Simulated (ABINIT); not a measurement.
Wanted: the native input for an ABINIT 10.8.3 (patched build) run.

```
Task                : single point
Functional          : PBEsol
Potentials or basis : JTH PAW PBE v2.0
Cutoff              : 1116 eV
k mesh              : 9 × 9 × 9
Occupations         : fermi-dirac, width 0.05 eV
Spin                : collinear spin, ferromagnetic start
Starting moments    : [1.0, 1.0] μB
Fine-grid cutoff    : 1714.32 eV
```

TiNi:

```
CELL_PARAMETERS angstrom
2.98807 0.00000 0.00000
0.00000 2.98807 0.00000
0.00000 0.00000 2.98807
ATOMIC_POSITIONS crystal
Ni 0.00000 0.00000 0.00000
Ti 0.50000 0.50000 0.50000
```

The cell comes from a database or a generator and needn't be the stable form of this composition.

These files were run (other wordings do the same):

run.abi

```
# Pseudopotentials
pp_dirpath "./"
pseudos "Ni.GGA_PBE-JTH.xml, Ti.GGA_PBE-JTH.xml"

# Structure
acell 2.98806613 2.98806613 2.98806613 Angstrom
rprim
     1.0000000000     0.0000000000     0.0000000000
     0.0000000000     1.0000000000     0.0000000000
     0.0000000000     0.0000000000     1.0000000000
ntypat 2
znucl 28 22
natom 2
typat 1 2
xred
     0.0000000000     0.0000000000     0.0000000000
     0.5000000000     0.5000000000     0.5000000000

# Plane-wave basis
ecut 41.0
pawecutdg 63.0
pawxcdev 0

# k points
kptopt 1
ngkpt 9 9 9
nshiftk 1
shiftk 0.0 0.0 0.0

# Exchange and correlation
ixc -116133

# Bands and occupations
nband 20
occopt 3
tsmear 0.05 eV

# Spin
nsppol 2
spinat
     0.0000000000     0.0000000000     1.0000000000
     0.0000000000     0.0000000000     1.0000000000

# SCF cycle
nstep 100
tolvrs 1.0e-9

# Output
iomode 3
prtwf 0
prtden 0
prteig 0
prtebands 0
enunit 1
```

Potentials or basis: JTH PAW PBE v2.0.

Launch:

```console
$ abinit run.abi > log 2>&1
```

It gave:

The pressure is -2.6 GPa, the band gap on the k mesh is none (metal or under the smearing width) and the net moment is 0.00 μB per cell. The valence electrons inside the program's atomic spheres are Ni 15.88; Ti 10.18.

Caveat: small starting moments can end in a higher magnetic state in this program; the PAW data sets were made with another functional, which shifts forces and pressure a little.

It took 2.5 min on 1 thread of Intel(R) Xeon(R) 6975P-C (Granite Rapids), on a shared host, peak memory 0.22 GiB.
